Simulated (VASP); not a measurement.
Input of a VASP 6.6.1 run:

File INCAR:

```
SYSTEM = GaAs
PREC = Accurate
ENCUT = 520
EDIFF = 1E-7
ISMEAR = 0
SIGMA = 0.03
LREAL = .FALSE.
LASPH = .TRUE.
NELM = 80
ALGO = Fast
ISIF = 2
LWAVE = .FALSE.
LCHARG = .FALSE.
GGA = PS
NBANDS = 16
ICORELEVEL = 1
```

KPOINTS

```
regular mesh
0
G
  12 12 12
  0 0 0
```

Contents of POSCAR:

```
GaAs                                    
1.0
    3.8436175000      0.0000000000      0.0000000000
   -1.9218087500      3.3286704000      0.0000000000
    1.9218087500      1.1095568000      3.3336178002
  As              Ga            
     1     1
Direct
     0.9939590816188856    0.9969795408094428    0.0090613775716716
     0.5060409183811144    0.7530204591905572    0.7409386224283284
```

File KPOINTS_OPT:

```
explicit points
181
Reciprocal
 0.0000000000  0.0000000000  0.0000000000 1
 0.0000000000  0.0263157895  0.0000000000 1
 0.0000000000  0.0526315789  0.0000000000 1
 0.0000000000  0.0789473684  0.0000000000 1
 0.0000000000  0.1052631579  0.0000000000 1
 0.0000000000  0.1315789474  0.0000000000 1
[... 173 lines left out ...]
 0.0000000000  0.3956010790 -0.3681329737 1
 0.0000000000  0.0000000000  0.0000000000 1
```

Potentials or basis: VASP PAW PBE potentials, release 64 (As, Ga_d).

Command:

```console
$ cat potpaw_PBE.64/As/POTCAR potpaw_PBE.64/Ga_d/POTCAR > POTCAR
$ mpirun -np 1 vasp_std > vasp.out
```

Q: Predict the band gap on the k mesh.

A: 0.53 eV, direct.

Q: What does it give for the band gap along the path?

A: 0.53 eV, direct.

Q: What does it give for the pressure?

A: 5.0 GPa.

Stress tensor (GPa, compression positive):
```
7.50 0.00 0.00
0.00 7.50 0.00
0.00 0.00 0.03
```

Caveat: the PAW data sets were made with another functional, which shifts forces and pressure a little. Expect the measured gap to be larger: semilocal functionals such as PBEsol lack the derivative discontinuity.

Timing: the PBEsol band structure behind this (2 atoms in its input) took 1.7 min of wall time on one MPI rank of Intel Xeon 6975P-C (Granite Rapids). The host was shared with other jobs, which can slow a run.
